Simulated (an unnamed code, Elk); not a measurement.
**Spin–orbit splittings in Y**

```
Y
1.0
     3.65150    0.00000    0.00000
    -1.82575    3.16229    0.00000
     0.00000    0.00000    5.74740
Y
2
Direct
  0.33333 0.66667 0.25000
  0.66667 0.33333 0.75000
```

Atoms are numbered in the order listed.

The conventional cell has a = 3.651 Å, b = 3.651 Å, c = 5.747 Å, α = 90.00°, β = 90.00°, γ = 120.00°. Y (atom 1) is surrounded by 12 Y at 3.56 to 3.65 Å.

The cell is COD entry 1539818, as deposited and not checked against the literature; nothing was relaxed.

Levels of theory: DFT, PBE, all-electron APW+lo, Dirac cores, scalar-relativistic bands (Elk 11.2.3 with local patches); DFT, PBE, all-electron APW+lo, Dirac cores, scalar-relativistic bands with second-variational spin-orbit coupling (Elk 11.2.3 with local patches).

Settings: a Γ-centred 9×9×5 k mesh, Fermi–Dirac smearing of 0.0544 eV, R·Kmax = 8 on the mean sphere radius, lmax = 10, no spin polarisation; the unnamed code's LAPW agrees with Elk's plain run of this crystal in finding no gap (where the two part, Elk's levels and gaps are left out).

Levels between -8 and 5 eV, each run counted from its own valence-band top where it has a gap, else its Fermi level. Scalar levels are listed once for both spins; with the coupling every spinor state is counted. Levels near the edges of the range can cross them.

(1) At Γ (0.000, 0.000, 0.000) the scalar-relativistic levels are -4.64, -1.84, 0.83, 1.75 (×2), 2.02, 2.34 (×2), 2.79 (×2), 4.67 (×2). What are they with spin–orbit coupling?

(2) At H (0.333, 0.333, 0.500) the scalar-relativistic levels are -0.37 (×2), -0.36 (×2), 0.40 (×2), 2.72 (×2), 4.50 (×2). What are they with spin–orbit coupling?

(3) At A (0.000, 0.000, 0.500) the scalar-relativistic levels are -3.23 (×2), 0.94 (×2), 1.68 (×4), 4.30 (×4). What are they with spin–orbit coupling?

Answers

(1) -4.64 (×2), -1.84 (×2), 0.83 (×2), 1.72 (×2), 1.78 (×2), 2.02 (×2), 2.30 (×2), 2.38 (×2), 2.77 (×2), 2.81 (×2), 4.64 (×2), 4.70 (×2).

(2) -0.40 (×2), -0.37 (×2), -0.35 (×2), -0.35 (×2), 0.37 (×2), 0.43 (×2), 2.70 (×2), 2.75 (×2), 4.49 (×2), 4.50 (×2).

(3) -3.23 (×4), 0.93 (×4), 1.65 (×4), 1.70 (×4), 4.29 (×4), 4.31 (×4).

Wall time with 2 atoms in the input: unnamed code, 19 s on one thread of Arm Neoverse V2. Some hosts were shared with other jobs. The unnamed code was a development build.
